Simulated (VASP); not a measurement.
The system is LaSe.

```
La Se
1.0
     0.00000    3.03000    3.03000
     3.03000    0.00000    3.03000
     3.03000    3.03000    0.00000
La Se
1 1
Direct
  0.00000 0.00000 0.00000
  0.50000 0.50000 0.50000
```

| Item | Value |
| --- | --- |
| Program | VASP 6.6.1 |
| Task | single point |
| Functional | PBE |
| Potentials or basis | VASP PAW PBE potentials, release 64 (La, Se) |
| Cutoff | 520 eV |
| k mesh | 8 × 8 × 8 |
| Occupations | fermi-dirac, width 0.05 eV |
| Spin | no spin polarisation |

On this cell: pressure 1.6 GPa; largest force zero by symmetry; band gap on the k mesh none (metal or under the smearing width).

The same run follows on a disturbed copy (atoms moved at random, drawn with an rms of 0.05 Å):

```
La Se
1.0
     0.00000    3.03000    3.03000
     3.03000    0.00000    3.03000
     3.03000    3.03000    0.00000
La Se
1 1
Direct
  0.00798 0.00200 0.98853
  0.49705 0.49449 0.50852
```

Task: What does the disturbed cell give?

Result: The energy (extrapolated to zero smearing) moves by +8.3 meV/atom; pressure 1.8 GPa; largest force 0.454 eV/Å; band gap on the k mesh none (metal or under the smearing width).

Forces on the atoms (eV/Å):
```
La   0.235  0.170 -0.349
Se  -0.235 -0.170  0.349
```

Stress tensor (GPa, compression positive):
```
 1.73 -0.03  0.05
-0.03  1.68  0.04
 0.05  0.04  1.86
```

Time and hardware: of two timed runs behind this (PBE single point; inputs of 2 atoms), the shorter needed 44 s of wall time and the longer 5.7 min, on one MPI rank of AMD EPYC 7R13 (Zen 3). Launch command: `mpirun -np 1 vasp_std > vasp.out`. The hosts were shared with other jobs.
